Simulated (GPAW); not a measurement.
# DyS (Fm-3m) in GPAW: single point with PBE

Aim: the single point of DyS with PBE.

Everything below comes from runs of GPAW 26.7.0. Logs are shortened: lines on timing, memory, paths and dates and some standing lists are left out, and cuts for length are marked. The log counts tension as positive stress, the text compression.

## 1. The structure

The structure is cubic, space group Fm-3m (No. 225). The conventional cell has a = 5.503 Å, b = 5.503 Å, c = 5.503 Å, α = 90.00°, β = 90.00°, γ = 90.00°. Dy (site symmetry m-3m) is surrounded by 6 S at 2.75 Å. S (site symmetry m-3m) is surrounded by 6 Dy at 2.75 Å.

The cell comes from a database or a generator and needn't be the stable form of this composition.

## 2. Single point, PBE, collinear spin, ferromagnetic start

Input file run.py:

```python
from ase import Atoms
from ase.dft.bandgap import bandgap
from ase.io import write
from ase.units import GPa
from gpaw import GPAW, PW

atoms = Atoms(['Dy', 'S'],
              cell=[[0.0, 2.7516616278, 2.7516616278],
                    [2.7516616278, 0.0, 2.7516616278],
                    [2.7516616278, 2.7516616278, 0.0]],
              scaled_positions=[[0.0, 0.0, 0.0],
                                [0.5, 0.5, 0.5]],
              pbc=True)
atoms.set_initial_magnetic_moments([6.5, 0.0])

calc = GPAW(mode=PW(800),
            xc='PBE',
            kpts={'size': (8, 8, 8), 'gamma': True},
            occupations={'name': 'fermi-dirac', 'width': 0.05},
            nbands=27,
            convergence={'density': 1e-05, 'energy': 1e-05},
            maxiter=150,
            txt='gpaw.txt')
atoms.calc = calc
energy = atoms.get_potential_energy()
forces = atoms.get_forces()
stress = atoms.get_stress()
calc.write('gs.gpw')
write('result.traj', atoms)
print(f'Energy: {energy:.6f} eV')
print('Forces (eV/A):')
print(forces.round(4))
print('Stress (GPa):', (stress / GPa).round(3))
print('Moments:', calc.get_magnetic_moments().round(3))
print('Fermi level:', round(calc.get_fermi_level(), 4), 'eV')
print(f'Gap: {bandgap(calc)[0]:.4f} eV, direct: {bandgap(calc, direct=True)[0]:.4f} eV')
```

Potentials or basis: GPAW PAW data sets (gpaw-data 1.2.1), pw.

Launch:

```
$ OMP_NUM_THREADS=1 python run.py
```

gpaw.txt:

```text
__  _  _
 | _ |_)|_||  |
 |__||  | ||/\| - 26.7.0

Input parameters:
  mode=PW(ecut=800.0),
  convergence={'density': 1e-05, 'energy': 1e-05},
  kpts=MonkhorstPack(size=(8, 8, 8), gamma=True),
  maxiter=150,
  nbands=27,
  occupations=Occupations(name='fermi-dirac', width=0.05),
  xc=XC(name='PBE')

Diagonalizing LCAO Hamiltonian
Converting LCAO to pw mode

                S

       Dy

Atoms  # Å, Bohr magnetons
|   | symbol |        x |        y |        z |    initial magnetic moments |
|---|--------|----------|----------|----------|-----------------------------|
| 0 |     Dy | 0.000000 | 0.000000 | 0.000000 | ( 0.0000,  0.0000,  6.5000) |
| 1 |      S | 2.751662 | 2.751662 | 2.751662 | ( 0.0000,  0.0000,  0.0000) |

Unit cell  # Å
| periodic |        x |        y |        z |  lengths |    angles |
|----------|----------|----------|----------|----------|-----------|
|      yes | 0.000000 | 2.751662 | 2.751662 | 3.891437 | 60.000000 |
|      yes | 2.751662 | 0.000000 | 2.751662 | 3.891437 | 60.000000 |
|      yes | 2.751662 | 2.751662 | 0.000000 | 3.891437 | 60.000000 |

Number of symmetries: 48
Symmetry operations  # r_c * U_cc + t_c -> r_c
|    | kind |            matrix            |
|----|------|------------------------------|
|  0 |  σ   |  1, 0, 0,  1, 0,-1,  1,-1, 0 |
|  1 |  C2  |  1, 0, 0,  1,-1, 0,  1, 0,-1 |
|  2 |  E   |  1, 0, 0,  0, 1, 0,  0, 0, 1 |
|  3 |  σ   |  1, 0, 0,  0, 0, 1,  0, 1, 0 |
|  4 |  C4  |  1, 0,-1,  1, 0, 0,  1,-1, 0 |
|  5 |  S6  |  1, 0,-1,  1,-1, 0,  1, 0, 0 |
|  6 |  σ   |  1, 0,-1,  0, 1,-1,  0, 0,-1 |
|  7 |  C3  |  1, 0,-1,  0, 0,-1,  0, 1,-1 |
|  8 |  S6  |  1,-1, 0,  1, 0, 0,  1, 0,-1 |
|  9 |  C4  |  1,-1, 0,  1, 0,-1,  1, 0, 0 |
| 10 |  C3  |  1,-1, 0,  0,-1, 1,  0,-1, 0 |
| 11 |  σ   |  1,-1, 0,  0,-1, 0,  0,-1, 1 |
| 12 |  σ   |  0, 1, 0,  1, 0, 0,  0, 0, 1 |
| 13 |  C4  |  0, 1, 0,  0, 1,-1, -1, 1, 0 |
| 14 |  C3  |  0, 1, 0,  0, 0, 1,  1, 0, 0 |
| 15 |  S6  |  0, 1, 0, -1, 1, 0,  0, 1,-1 |
| 16 |  C2  |  0, 1,-1,  1, 0,-1,  0, 0,-1 |
| 17 |  σ   |  0, 1,-1,  0, 1, 0, -1, 1, 0 |
| 18 |  S4  |  0, 1,-1,  0, 0,-1,  1, 0,-1 |
| 19 |  C4  |  0, 1,-1, -1, 1, 0,  0, 1, 0 |
| 20 |  C3  |  0, 0, 1,  1, 0, 0,  0, 1, 0 |
| 21 |  σ   |  0, 0, 1,  0, 1, 0,  1, 0, 0 |
| 22 |  S6  |  0, 0, 1,  0,-1, 1, -1, 0, 1 |
| 23 |  C4  |  0, 0, 1, -1, 0, 1,  0,-1, 1 |
| 24 |  S4  |  0, 0,-1,  1, 0,-1,  0, 1,-1 |
| 25 |  C3  |  0, 0,-1,  0, 1,-1,  1, 0,-1 |
| 26 |  C2  |  0, 0,-1,  0,-1, 0, -1, 0, 0 |
| 27 |  S6  |  0, 0,-1, -1, 0, 0,  0,-1, 0 |
| 28 |  S4  |  0,-1, 1,  1,-1, 0,  0,-1, 0 |
| 29 |  C4  |  0,-1, 1,  0, 0, 1, -1, 0, 1 |
| 30 |  C2  |  0,-1, 1,  0,-1, 0,  1,-1, 0 |
| 31 |  σ   |  0,-1, 1, -1, 0, 1,  0, 0, 1 |
| 32 |  C3  |  0,-1, 0,  1,-1, 0,  0,-1, 1 |
| 33 |  S6  |  0,-1, 0,  0, 0,-1, -1, 0, 0 |
| 34 |  S4  |  0,-1, 0,  0,-1, 1,  1,-1, 0 |
| 35 |  C2  |  0,-1, 0, -1, 0, 0,  0, 0,-1 |
| 36 |  C2  | -1, 1, 0,  0, 1, 0,  0, 1,-1 |
| 37 |  S6  | -1, 1, 0,  0, 1,-1,  0, 1, 0 |
| 38 |  S4  | -1, 1, 0, -1, 0, 1, -1, 0, 0 |
| 39 |  C3  | -1, 1, 0, -1, 0, 0, -1, 0, 1 |
| 40 |  S6  | -1, 0, 1,  0, 0, 1,  0,-1, 1 |
| 41 |  C2  | -1, 0, 1,  0,-1, 1,  0, 0, 1 |
| 42 |  C3  | -1, 0, 1, -1, 1, 0, -1, 0, 0 |
| 43 |  S4  | -1, 0, 1, -1, 0, 0, -1, 1, 0 |
| 44 |  C2  | -1, 0, 0,  0, 0,-1,  0,-1, 0 |
| 45 |  i   | -1, 0, 0,  0,-1, 0,  0, 0,-1 |
| 46 |  σ   | -1, 0, 0, -1, 1, 0, -1, 0, 1 |
| 47 |  C2  | -1, 0, 0, -1, 0, 1, -1, 1, 0 |

BZ-sampling:
  Number of BZ points: 512
  Number of IBZ points: 29

  Monkhorst-Pack size: [8, 8, 8]
  Monkhorst-Pack shift: [0.0625, 0.0625, 0.0625]

K-points  # in reciprocal-cell coordinates
|     |                                coordinates |     weight |
|-----|--------------------------------------------|------------|
|   0 | (  0.00000000,   0.00000000,   0.00000000) | 0.00195312 |
|   1 | (  0.12500000,   0.12500000,   0.00000000) | 0.01171875 |
|   2 | (  0.12500000,   0.12500000,   0.12500000) | 0.01562500 |
|   3 | (  0.25000000,   0.12500000,   0.12500000) | 0.02343750 |
|   4 | (  0.25000000,   0.25000000,   0.00000000) | 0.01171875 |
|   5 | (  0.25000000,   0.25000000,   0.12500000) | 0.04687500 |
|   6 | (  0.25000000,   0.25000000,   0.25000000) | 0.01562500 |
|   7 | (  0.37500000,   0.25000000,  -0.37500000) | 0.04687500 |
|   8 | (  0.37500000,   0.25000000,   0.12500000) | 0.04687500 |
|   9 | (  0.37500000,   0.25000000,   0.25000000) | 0.04687500 |
| ... |                                            |            |
|  28 | (  0.50000000,   0.50000000,   0.50000000) | 0.00781250 |

Plane wave coefficients: 2164
Cutoff: 800.0 eV

Spin-components: 2 (collinear spins)
Bands:           27
Projectors:      13
Spin-degeneracy: 1
Datatype:        complex128

Parallelization:
  kpt:    1
  domain: 1
  band:   1

Density:
  Valence electrons: 26.0
  Components: 2
  Grid points: [27 27 27]
  Charge: 0.0  # |e|

Potential:
  Grid points: [27 27 27]

species:
  Dy:
    name:    Dysprosium
    Z:       66.0
    valence: 20
    core:    46
    charge:  0.0  # [|e|]
    compensation charges:
      type: gauss
      rc: 0.35  # [Å]
      lmax: 2
    cutoffs:
      filter: 1.16  # [Å]
      core: 1.78  # [Å]
    projectors
    | kind |    occ | energy [eV] | rcut [Å] |
    |------|--------|-------------|----------|
    |   5s |  2.000 |     -48.920 |    1.164 |
    |   6s |  2.000 |      -3.747 |    1.164 |
    |   5p |  6.000 |     -25.351 |    1.164 |
    |   6p |  0.000 |      -1.160 |    1.164 |
    |   5d |  0.000 |      -1.171 |    1.164 |
    |   4f | 10.000 |      -3.103 |    1.164 |
    |    d |        |      26.040 |    1.164 |
    |    f |        |      24.108 |    1.164 |

    Using partial waves for Dy as LCAO basis

  S:
    name:    Sulfur
    Z:       16.0
    valence: 6
    core:    10
    charge:  0.0  # [|e|]
    compensation charges:
      type: gauss
      rc: 0.24  # [Å]
      lmax: 2
    cutoffs:
      filter: 1.77  # [Å]
      core: 1.66  # [Å]
    projectors
    | kind |    occ | energy [eV] | rcut [Å] |
    |------|--------|-------------|----------|
    |   3s |  2.000 |     -17.254 |    0.974 |
    |   3p |  4.000 |      -7.008 |    0.979 |
    |    s |        |       9.957 |    0.974 |
    |    p |        |      20.203 |    0.979 |
    |    d |        |       0.000 |    0.900 |

    Using partial waves for S as LCAO basis

Reference energy: -341672.074252  # eV

eigensolver:
  PPCG
  Converge bands: occupied
  niter=2

density mixing:
  MSR1-Mixer
  Pratt-step length: 0.05
  Maximum mixing coefficient: 0.75
  Old densities: 10
  SVD Regularization: 0.005
  Good broyden scale: 1.0
  Trust region scale: 1.0
  Backstep threshold: 4.0
  History deletion threshold: 6.0
  Fourier metric: weight=20.0, sigma=0.015

occupation numbers:
  Fermi-Dirac:
    width: 0.0500  # eV

poisson solver:
  ecut: 6400.0  # eV

xc functional:
  name: PBE with 2 nearest neighbor stencil

convergence criteria:
- Maximum integral of absolute [dens]ity change: 1e-05 electrons / valence electron
- Maximum [total energy] change in last 3 cyles: 1e-05 eV / valence electron
- Maximum integral of absolute [eigenst]ate change: 4e-08 eV^2 / valence electron
maximum number of iterations: 150

SCF iterations
|iter     | |      energy | eigst |  dens |  magmom |
|---------|-|-------------|-------|-------|---------|
|iter:   1| |  -96.544035 | +0.48 |       |  +6.0849|
|iter:   2| |  -52.121508 | -0.91 | -0.17 |  +5.8099|
|iter:   3| | -432.133704 | +1.07 | -0.21 |  +1.9757|
|iter:   4| |  -93.972899 | +0.58 | +0.01 |  +1.7176|
|iter:   5| |  -84.750707 | +1.21 | -0.13 |  +1.7824|
|iter:   6| |  -14.643291 | -0.07 | -0.29 |  +0.4204|
|iter:   7| |  -15.639557 | -1.23 | -0.66 |  +1.8380|
|iter:   8| |  -13.090597 | -0.61 | -0.67 |  +2.1697|
|iter:   9| |  -13.056935 | -1.35 | -0.75 |  +2.8098|
|iter:  10| |  -13.554917 | -2.22 | -0.92 |  +3.7726|
|iter:  11| |  -13.699832 | -2.19 | -1.12 |  +4.2713|
|iter:  12| |  -13.740041 | -3.03 | -1.53 |  +4.5492|
|iter:  13| |  -13.739819 | -3.98 | -2.11 |  +4.4272|
|iter:  14| |  -13.741242 | -4.54 | -2.40 |  +4.4326|
|iter:  15| |  -13.739645 | -5.46 | -2.56 |  +4.3915|
|iter:  16| |  -13.739640 | -5.93 | -3.15 |  +4.3828|
|iter:  17| |  -13.739585c| -6.44 | -3.30 |  +4.3883|
|iter:  18| |  -13.739595c| -7.64c| -3.96 |  +4.3894|
|iter:  19| |  -13.739595c| -8.22c| -4.23 |  +4.3897|
|iter:  20| |  -13.739595c| -7.87c| -4.68 |  +4.3899|
|iter:  21| |  -13.739594c| -8.90c| -5.35c|  +4.3899|

Converged in 21 steps
Energy contributions relative to reference atoms: (reference = -341672.074252)

Energy contributions:
  Kinetic:         -39.722660
  Coulomb:          35.222403
  Zero:              1.150726
  External:          0.000000
  Xc:              -10.318112
  Entropy:          -0.143901
  Spinorbit:         0.000000
  ----------------------------
  Free energy:     -13.811544
  Extrapolated:    -13.739594

dipole moment: (-28.983644, -28.983644, -28.983644)  # |e|*Ang

Total magnetic moment: (0.000000, 0.000000, 4.389885)

Local magnetic moments
|        x |        y |         z |
|----------|----------|-----------|
| 0.000000 | 0.000000 |  4.485303 |  # Dy   0
| 0.000000 | 0.000000 | -0.002851 |  # S    1

Fermi level: 10.524
Eigenvalues  # (at kpt = [0.000, 0.000, 0.000])
| band index |      eig [eV] | occ [0-1] |      eig [eV] | occ [0-1] |
|------------|---------------|-----------|---------------|-----------|
|          0 |       -36.609 |     1.000 |       -34.647 |     1.000 |
|        ... |               |           |               |           |
|          4 |        -4.219 |     1.000 |        -4.213 |     1.000 |
|          5 |         6.467 |     1.000 |         7.293 |     1.000 |
|          6 |         6.467 |     1.000 |         7.293 |     1.000 |
|          7 |         6.467 |     1.000 |         7.293 |     1.000 |
|          8 |         6.997 |     1.000 |        10.413 |     0.903 |
|          9 |         7.180 |     1.000 |        10.665 |     0.056 |
[... 8 lines left out ...]
|         18 |        12.067 |     0.000 |        12.151 |     0.000 |
|         19 |        12.067 |     0.000 |        12.372 |     0.000 |
|        ... |               |           |               |           |
|         26 |        27.821 |     0.000 |        28.064 |     0.000 |

No gap
No difference between direct/indirect transitions

Forces  # eV/Ang
|        x |       y |       z |
|----------|---------|---------|
|  0.00000 | 0.00000 | 0.00000 |  # Dy   0
| -0.00000 | 0.00000 | 0.00000 |  # S    1

Stress tensor  # eV/Ang^3
|         x |         y |         z |
|-----------|-----------|-----------|
| -0.022270 |  0.000000 |  0.000000 |
|  0.000000 | -0.022270 | -0.000000 |
|  0.000000 | -0.000000 | -0.022270 |

# Writing to gs.gpw (mode='')
```

Run time: 3 min. Hardware: 1 thread of Arm Neoverse V1, shared host; peak memory 0.25 GiB.

What came out:

| Property | Result |
| --- | --- |
| Free energy | -13.8115 eV |
| Pressure | 3.6 GPa |
| Band gap on the k mesh | none (metal or under the smearing width) |
| Net moment | 4.39 μB per cell |
| Site moments | Dy +4.49; S -0.00 μB |

Caveat: one-centre terms of the f shell are cut off; the magnetic or orbital state may not be the lowest; spin-orbit coupling is left out, which moves the levels of the heavy elements; without U or exact exchange the f levels are misplaced, which can close gaps and shift moments and volumes. The state reached can hang on the start; a lower one may exist.
